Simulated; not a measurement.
Ag: the effect of functional

Crystal: Ag.

```
CELL_PARAMETERS angstrom
-1.64454 1.64454 1.64454
1.64454 -1.64454 1.64454
1.64454 1.64454 -1.64454
ATOMIC_POSITIONS crystal
Ag 0.00000 0.00000 0.00000
```

This isn't the form of Ag at room conditions, which is fcc.

The cell isn't the ideal one: volume scaled by 0.98.

Alike in all runs:

```yaml
Program: an electronic-structure code
Task: single point
Potentials_or_basis: all-electron LAPW, scalar-relativistic
Cutoff: 248 eV (chosen from the basis error)
Basis_error_allowed: 0.001 eV/atom
k_mesh: 11 × 11 × 11
Occupations: fermi-dirac, width 0.05 eV
Spin: no spin polarisation
```

```tsv
functional	pressure (GPa)
LDA	-10.1
PBEsol	?
r2SCAN	-2.0
```

What does the run with functional PBEsol give?

Pressure -5.7 GPa.

Timing: 3 timed runs behind this took 3.9 to 6.3 s of wall time each, on one thread of Arm Neoverse N1 or Arm Neoverse V1. The hosts were shared with other jobs. The program was a development build.
